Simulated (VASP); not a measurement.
# Sr3SnO (Pm-3m) in VASP: single point with r2SCANh

Aim: the single point of Sr3SnO with r2SCANh.

All numbers are computed with VASP 6.6.1; they aren't measurements. Logs are shortened: lines on timing, memory, paths and dates and some standing lists are left out, and cuts for length are marked.

### 1 The crystal as given

The structure is cubic, space group Pm-3m (No. 221). The conventional cell has a = 5.120 Å, b = 5.120 Å, c = 5.120 Å, α = 90.00°, β = 90.00°, γ = 90.00°. Sn (site symmetry m-3m) has 12 Sr at 3.62 Å as nearest neighbours. Around Sr (site symmetry 4/mmm) lie 2 O at 2.56 Å. O (site symmetry m-3m) has 6 Sr at 2.56 Å as nearest neighbours.

### 2 Single point, r2SCANh

POSCAR

```
Sr3SnO
1.0
    5.1200000000      0.0000000000      0.0000000000
    0.0000000000      5.1200000000      0.0000000000
    0.0000000000      0.0000000000      5.1200000000
Sn Sr O
1 3 1
Direct
    0.0000000000      0.0000000000      0.0000000000
    0.5000000000      0.5000000000      0.0000000000
    0.5000000000      0.0000000000      0.5000000000
    0.0000000000      0.5000000000      0.5000000000
    0.5000000000      0.5000000000      0.5000000000
```

INCAR.step1

```
SYSTEM = Sr3SnO
PREC = Accurate ; ENCUT = 520
EDIFF = 1E-5 ; ISMEAR = -1
SIGMA = 0.05 ; LREAL = .FALSE.
LASPH = .TRUE. ; NELM = 100
ALGO = Normal ; ISIF = 2
LWAVE = .TRUE. ; LCHARG = .FALSE.
GGA = PE ; NBANDS = 33
```

INCAR.step2

```
SYSTEM = Sr3SnO
PREC = Accurate ; ENCUT = 520
EDIFF = 1E-6 ; ISMEAR = -1
SIGMA = 0.05 ; LREAL = .FALSE.
LASPH = .TRUE. ; NELM = 100
ALGO = Normal ; ISIF = 2
LWAVE = .FALSE. ; LCHARG = .FALSE.
METAGGA = R2SCAN ; LHFCALC = .TRUE.
AEXX = 0.1 ; LMIXTAU = .TRUE.
PRECFOCK = Fast ; HFRCUT = -1
ISTART = 1 ; NBANDS = 33
```

KPOINTS

```
Automatic mesh
0
G
  3 3 3
  0 0 0
```

Potentials or basis: VASP PAW PBE potentials, release 64 (Sn_d, Sr_sv, O).

Command:

```
> cat potpaw_PBE.64/Sn_d/POTCAR potpaw_PBE.64/Sr_sv/POTCAR potpaw_PBE.64/O/POTCAR > POTCAR
> cp INCAR.step1 INCAR
> mpirun -np 1 vasp_std > vasp.out
> cp INCAR.step2 INCAR
> mpirun -np 1 vasp_std > vasp.out
```

OUTCAR:

```text
SYSTEM = Sr3SnO
   PREC = Accurate
   ENCUT = 520
   EDIFF = 1E-6
   ISMEAR = -1
   LREAL = .FALSE.
   LASPH = .TRUE.
   NELM = 100
   ISIF = 2
   METAGGA = R2SCAN
   LHFCALC = .TRUE.
   AEXX = 0.1
   PRECFOCK = Fast
   ISTART = 1

 ion  position               nearest neighbor table
   1  0.000  0.000  0.000-   2 3.62   3 3.62   4 3.62   3 3.62   4 3.62   2 3.62   4 3.62   4 3.62
                             2 3.62   3 3.62   3 3.62   2 3.62
   2  0.500  0.500  0.000-   5 2.56   5 2.56   4 3.62   1 3.62   3 3.62   4 3.62   3 3.62   1 3.62
                             3 3.62   3 3.62   1 3.62   4 3.62   4 3.62   1 3.62
   3  0.500  0.000  0.500-   5 2.56   5 2.56   4 3.62   1 3.62   1 3.62   2 3.62   2 3.62   4 3.62
                             2 3.62   2 3.62   1 3.62   4 3.62   1 3.62   4 3.62
   4  0.000  0.500  0.500-   5 2.56   5 2.56   3 3.62   1 3.62   1 3.62   2 3.62   1 3.62   3 3.62
                             1 3.62   2 3.62   3 3.62   2 3.62   2 3.62   3 3.62
   5  0.500  0.500  0.500-   2 2.56   3 2.56   4 2.56   2 2.56   3 2.56   4 2.56

  LATTYP: Found a simple cubic cell.
 ALAT       =     5.1200000000

  Lattice vectors:

 A1 = (   5.1200000000,   0.0000000000,   0.0000000000)
 A2 = (   0.0000000000,   5.1200000000,   0.0000000000)
 A3 = (   0.0000000000,   0.0000000000,   5.1200000000)

Analysis of symmetry for initial positions (statically):
=====================================================================
 Subroutine PRICEL returns:
 Original cell was already a primitive cell.

 Routine SETGRP: Setting up the symmetry group for a
 simple cubic supercell.

 Subroutine GETGRP returns: Found 48 space group operations
 (whereof 48 operations were pure point group operations)
 out of a pool of 48 trial point group operations.

The static configuration has the point symmetry O_h .

Analysis of symmetry for dynamics (positions and initial velocities):
=====================================================================
 Subroutine PRICEL returns:
 Original cell was already a primitive cell.

 Routine SETGRP: Setting up the symmetry group for a
 simple cubic supercell.

 Subroutine GETGRP returns: Found 48 space group operations
 (whereof 48 operations were pure point group operations)
 out of a pool of 48 trial point group operations.

The dynamic configuration has the point symmetry O_h .

 Subroutine INISYM returns: Found 48 space group operations
 (whereof 48 operations are pure point group operations),
 and found     1 'primitive' translations

----------------------------------------------------------------------------------------

                                     Primitive cell

  volume of cell :     134.2177

  direct lattice vectors                    reciprocal lattice vectors
     5.120000000  0.000000000  0.000000000     0.195312500  0.000000000  0.000000000
     0.000000000  5.120000000  0.000000000     0.000000000  0.195312500  0.000000000
     0.000000000  0.000000000  5.120000000     0.000000000  0.000000000  0.195312500

  length of vectors
     5.120000000  5.120000000  5.120000000     0.195312500  0.195312500  0.195312500

  position of ions in fractional coordinates (direct lattice)
     0.000000000  0.000000000  0.000000000
     0.500000000  0.500000000  0.000000000
     0.500000000  0.000000000  0.500000000
     0.000000000  0.500000000  0.500000000
     0.500000000  0.500000000  0.500000000

  ion indices of the primitive-cell ions
   primitive index   ion index
                 1           1
                 2           2
                 3           3
                 4           4
                 5           5

----------------------------------------------------------------------------------------

 KPOINTS: Automatic mesh

Automatic generation of k-mesh.
 Grid dimensions read from file:
 generate k-points for:    3    3    3

 Generating k-lattice:

  Cartesian coordinates                     Fractional coordinates (reciprocal lattice)
     0.065104167  0.000000000  0.000000000     0.333333333  0.000000000  0.000000000
     0.000000000  0.065104167  0.000000000     0.000000000  0.333333333  0.000000000
     0.000000000  0.000000000  0.065104167     0.000000000  0.000000000  0.333333333

  Length of vectors
     0.065104167  0.065104167  0.065104167

  Shift w.r.t. Gamma in fractional coordinates (k-lattice)
     0.000000000  0.000000000  0.000000000

 Subroutine IBZKPT returns following result:
 ===========================================

 Found      4 irreducible k-points:

 Following reciprocal coordinates:
            Coordinates               Weight
  0.000000  0.000000  0.000000      1.000000
  0.333333  0.000000  0.000000      6.000000
  0.333333  0.333333  0.000000     12.000000
  0.333333  0.333333  0.333333      8.000000
   k-points           NKPTS =      4   k-points in BZ     NKDIM =     27   number of bands    NBANDS=     33
   number of dos      NEDOS =    301   number of ions     NIONS =      5
   total plane-waves  NPLWV =  64000
   dimension x,y,z NGX =    40 NGY =   40 NGZ =   40
   dimension x,y,z NGXF=    80 NGYF=   80 NGZF=   80
   ions per type =               1   3   1
   NGX,Y,Z   is equivalent  to a cutoff of  12.99, 12.99, 12.99 a.u.
   NGXF,Y,Z  is equivalent  to a cutoff of  25.98, 25.98, 25.98 a.u.
 SYSTEM =  Sr3SnO
   PREC   = accura    normal or accurate (medium, high low for compatibility)
   ISTART =      1    job   : 0-new  1-cont  2-samecut
   ICHARG =      0    charge: 1-file 2-atom 10-const
   ISPIN  =      1    spin polarized calculation?
   LNONCOLLINEAR =      F non collinear calculations
   LSORBIT =      F    spin-orbit coupling
   LASPH  =      T    aspherical Exc in radial PAW
   ENCUT  =  520.0 eV  38.22 Ry    6.18 a.u.   9.52  9.52  9.52*2*pi/ulx,y,z
   NELM   =    100;   NELMIN=  2; NELMDL=  0     # of ELM steps
   EDIFF  = 0.1E-05   stopping-criterion for ELM
   LREAL  =      F    real-space projection
   EDIFFG = 0.1E-04   stopping-criterion for IOM
   NSW    =      0    number of steps for IOM
   IBRION =     -1    ionic relax: 0-MD 1-quasi-New 2-CG
   NFREE  =      0    steps in history (QN), initial steepest desc. (CG)
   ISIF   =      2    stress and relaxation
   ISYM   =      3    0-nonsym 1-usesym 2-fastsym
   POTIM  = 0.5000    time-step for ionic-motion
   TEBEG  =    0.0;   TEEND  =   0.0 temperature during run
   PSTRESS=    0.0 pullay stress
   NELECT =      50.0000    total number of electrons
   NUPDOWN=      -1.0000    fix difference up-down
   EMIN   =  10.00;   EMAX   =-10.00  energy-range for DOS
   EFERMI =   0.00;   METHOD = LEGACY
   ISMEAR =    -1;   SIGMA  =   0.05  broadening in eV -4-tet -1-fermi 0-gaus
   EFERMI_NEDOS =   21; number of points for ismear=-14 and -15
   IALGO  =     38    algorithm
   IMIX   =      1    mixing-type and parameters
     AMIX     =   0.40;   BMIX     =  1.00
     AMIX_MAG =   1.60;   BMIX_MAG =  1.00
  volume/ion in A,a.u.               =      26.84       181.15
  Fermi-wavevector in a.u.,A,eV,Ry     =   1.177954  2.226010 18.879102  1.387575
  Thomas-Fermi vector in A             =   2.314291
   LORBIT       =      0    0 simple, 1 ext, 2 COOP (PROOUT), +10 PAW based schemes
   METAGGA = R2SCAN    functional components
   LHFCALC =     T    Hartree Fock is set to
   PRECFOCK=fast      Normal, Fast or Accurate (Low or Medium for compatibility)
   ENCUT4O =  -1.0   cutoff for four orbital integrals eV
   NKREDX  =     1    reduce k-point grid by
   NKREDY  =     1    reduce k-point grid by
   NKREDZ  =     1    reduce k-point grid by
   AEXX    =    0.1000 exact exchange contribution
   HFSCREEN=    0.0000 screening length (either q_TF or 0.3 A-1)
   HFSCREENC=   0.0000 screening length for correlation (either q_TF or 0.3 A-1)
   ENCUTFOCK=  -1.0 apply spherical cutoff to Coloumb kernel
   IVDW    =     0    specifies the selected vdW correction
   LEPSILON=     F    determine dielectric tensor
   LRPA    =     F    only Hartree local field effects (RPA)
 non-spin polarized calculation
  energy-cutoff  :      520.00
  volume of cell :      134.22
 maximum number of plane-waves:      3695
 NGX is ok and might be reduce to    40
  NGX = 20; NGY = 20; NGZ = 20

 number of electron      50.0000010 magnetization

 Free energy of the ion-electron system (eV)
  ---------------------------------------------------
  ext. energy  EPLUGINS =         0.00000000
  ---------------------------------------------------
  free energy    TOTEN  =       -79.87143340 eV

  energy without entropy =      -79.86967488  energy(sigma->0) =      -79.87055414

 E-fermi :   4.5008     XC(G=0):  -8.9970

 val. band max:        4.2951950610   @ k =   0.0000   0.0000   0.0000
 cond. band min:       4.6858054479   @ k =   0.0000   0.0000   0.0000
 fundamental gap:      0.3906103869
 Fermi energy:         4.5008423349

 k-point     1 :       0.0000    0.0000    0.0000
  band No.  band energies     occupation
      1     -34.1350      2.00000
      2     -34.0047      2.00000
      3     -34.0047      2.00000
      4     -17.3882      2.00000
      5     -17.3882      2.00000
      6     -17.3882      2.00000
[... 25 lines left out ...]
     32       9.1106      0.00000
     33       9.1107      0.00000

 k-point     2 :       0.3333    0.0000    0.0000
  band No.  band energies     occupation
      1     -34.1072      2.00000
      2     -34.0314      2.00000
      3     -34.0043      2.00000
      4     -17.3928      2.00000
      5     -17.3928      2.00000
      6     -17.3881      2.00000
[... 25 lines left out ...]
     32       8.4287      0.00000
     33       9.2927      0.00000

 k-point     3 :       0.3333    0.3333    0.0000
  band No.  band energies     occupation
      1     -34.0838      2.00000
      2     -34.0358      2.00000
      3     -34.0213      2.00000
      4     -17.3928      2.00000
      5     -17.3926      2.00000
      6     -17.3923      2.00000
[... 25 lines left out ...]
     32       8.6196      0.00000
     33       9.1855      0.00000

 k-point     4 :       0.3333    0.3333    0.3333
  band No.  band energies     occupation
      1     -34.0680      2.00000
      2     -34.0353      2.00000
      3     -34.0353      2.00000
      4     -17.4323      2.00000
      5     -17.3904      2.00000
      6     -17.3904      2.00000
[... 25 lines left out ...]
     32       8.6422      0.00000
     33       9.4529      0.00000

------------------------ aborting loop because EDIFF is reached ----------------------------------------

  FORCE on cell =-STRESS in cart. coord.  units (eV):
  Direction    XX          YY          ZZ          XY          YZ          ZX
  --------------------------------------------------------------------------------------
  -------------------------------------------------------------------------------------
  Total        0.7351192      0.7351192      0.7351192     -0.0000000     -0.0000000      0.0000000
  in kB        8.7752290      8.7752290      8.7752290     -0.0000000     -0.0000000      0.0000000
  external PRESSURE =       8.7752290 kB  Pullay stress =       0.0000000 kB

 VOLUME and BASIS-vectors are now :
 -----------------------------------------------------------------------------
  energy-cutoff  :      520.00
  volume of cell :      134.22
      direct lattice vectors                 reciprocal lattice vectors
     5.120000000  0.000000000  0.000000000     0.195312500  0.000000000  0.000000000
     0.000000000  5.120000000  0.000000000     0.000000000  0.195312500  0.000000000
     0.000000000  0.000000000  5.120000000     0.000000000  0.000000000  0.195312500

 POSITION                                       TOTAL-FORCE (eV/Angst)
 -----------------------------------------------------------------------------------
      0.00000      0.00000      0.00000         0.000000      0.000000      0.000000
      2.56000      2.56000      0.00000         0.000000      0.000000      0.000000
      2.56000      0.00000      2.56000         0.000000      0.000000      0.000000
      0.00000      2.56000      2.56000         0.000000      0.000000      0.000000
      2.56000      2.56000      2.56000         0.000000      0.000000      0.000000
 -----------------------------------------------------------------------------------
    total drift:                               -0.000001     -0.000000      0.000002

  FREE ENERGIE OF THE ION-ELECTRON SYSTEM (eV)
  ---------------------------------------------------
  free  energy   TOTEN  =       -79.8714334038 eV

  energy  without entropy=      -79.8696748837  energy(sigma->0) =      -79.87055414
```

Run time: 18 min. Hardware: 1 thread of Intel Xeon Platinum 8375C at 2.90GHz (Ice Lake), shared host; peak memory 0.29 GiB.

Results:

```yaml
Free_energy: -79.8714 eV
Pressure: 0.9 GPa
Band_gap_on_the_k_mesh: 0.39 eV, direct
```

Levels at points of the mesh, in eV from the valence-band top:
```tsv
k point	band 21	band 22	band 23	band 24	band 25	band 26	band 27	band 28	band 29	band 30
(0.00, 0.00, 0.00)	-4.20	-4.20	0.00	0.00	0.00	0.39	0.39	1.21	1.21	1.21
```

Caveat: the PAW data sets were made with another functional, which shifts forces and pressure a little; spin-orbit coupling is left out, which moves the levels of the heavy elements.
